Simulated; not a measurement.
# MoC: convergence and cost

One table from this session's results is given with a row withheld; the runs are named, their logs left out.

Program: an electronic-structure code. Level of theory: DFT PBE, scalar-relativistic, plane waves, PAW. These are calculated values, not measurements.

1 further run of the same task is left out (set aside as unsound or not needed).

## The system as given

It takes space group P-6m2 (No. 187, hexagonal). The conventional cell has a = 2.912 Å, b = 2.912 Å, c = 2.820 Å, α = 90.00°, β = 90.00°, γ = 120.00°. Around Mo (site symmetry -6m2) lie 6 C at 2.19 Å. Around C (site symmetry -6m2) lie 6 Mo at 2.19 Å.

Coordinates:

```cif
data_structure
_symmetry_space_group_name_H-M 'P-6m2'
_symmetry_Int_Tables_number 187
_cell_length_a 2.9120
_cell_length_b 2.9120
_cell_length_c 2.8204
_cell_angle_alpha 90.000
_cell_angle_beta 90.000
_cell_angle_gamma 120.000
_cell_volume 20.71
loop_
_atom_site_label
_atom_site_type_symbol
_atom_site_symmetry_multiplicity
_atom_site_Wyckoff_symbol
_atom_site_fract_x
_atom_site_fract_y
_atom_site_fract_z
_atom_site_occupancy
Mo1 Mo 1 a 0.00000 0.00000 0.00000 1
C1 C 1 d 0.33333 0.66667 0.50000 1
```

The structure comes from the Materials Project (structure only); it is used as listed.

## The base run, which the others are set against

input.yaml

```yaml
crystal:
  lattice:
    - [2.9119914325, 0.0, 0.0]
    - [-1.4559957163, 2.5218585562, 0.0]
    - [0.0, 0.0, 2.82037804]
  atoms:
    - { symbol: Mo, position: [0.0, 0.0, 0.0] }
    - { symbol: C, position: [0.33333333, 0.66666667, 0.5] }
basis:
  ecutwfc: 420
kpoints:
  mp_grid: { grid: [18, 18, 14] }
hamiltonian:
  xc: pbe
scf:
  occupations: { method: gaussian, width: 0.1 }
output:
  forces: true
  stress: true
  eigenvalues: true
  populations: true
```

It was run beforehand and gave: -2603.6064 eV/atom at zero smearing, pressure 1.53 GPa, largest force 0.000 eV/Å, no gap on the mesh, in 6 SCF cycles and 4 s.

The first run:

input.yaml

```yaml
crystal:
  lattice:
    - [2.9119914325, 0.0, 0.0]
    - [-1.4559957163, 2.5218585562, 0.0]
    - [0.0, 0.0, 2.82037804]
  atoms:
    - { symbol: Mo, position: [0.0, 0.0, 0.0] }
    - { symbol: C, position: [0.3333333333, 0.6666666667, 0.5] }
basis:
  ecutwfc: 420
kpoints:
  mp_grid: { grid: [3, 3, 2] }
hamiltonian:
  xc: pbe
scf:
  occupations: { method: gaussian, width: 0.1 }
output:
  forces: true
  stress: true
  eigenvalues: true
```

Steps of the session up to this table: K-point mesh: 3×3×2; K-point mesh set to 3×3×4; K-point mesh set to 6×6×4; K-point mesh set to 6×6×6; K-point mesh set to 9×9×6; K-point mesh set to 12×12×10; K-point mesh set to 15×15×12; K-point mesh set to 15×15×14; K-point mesh: 18×18×16; K-point mesh set to 24×24×22; K-point mesh set to 27×27×24.

One table of the session follows, with a row left open; its other results are not shown here.

```
    mesh  ΔE (meV/atom)  pressure (GPa)
   3×3×2            223            7.15
   3×3×4            119            5.81
   6×6×4           16.4            1.93
   6×6×6           1.77            1.47
   9×9×6              ?               ?
12×12×10           0.23            1.42
15×15×12           0.38            1.59
15×15×14           0.49            1.54
18×18×14           0.24            1.53
18×18×16          -0.17            1.53
24×24×22          -0.24            1.52
27×27×24           0.00            1.51
```

Estimate the missing values for 9×9×6.

The run gave: ΔE (meV/atom): 2.38; pressure (GPa): 1.69. In the column «ΔE (meV/atom)» it lies between 6×6×6 (1.77) and 6×6×4 (16.4).

To keep in mind: The error changes sign along the series, since a k mesh isn't variational, and a metal needs dense meshes to resolve its Fermi surface.

Cost: 12 of the runs behind this (PBE single point; inputs of 2 atoms) needed 0.27 to 9.2 s of wall time each (median 1.6 s), on 2 threads (processor not recorded). The program was a development build.
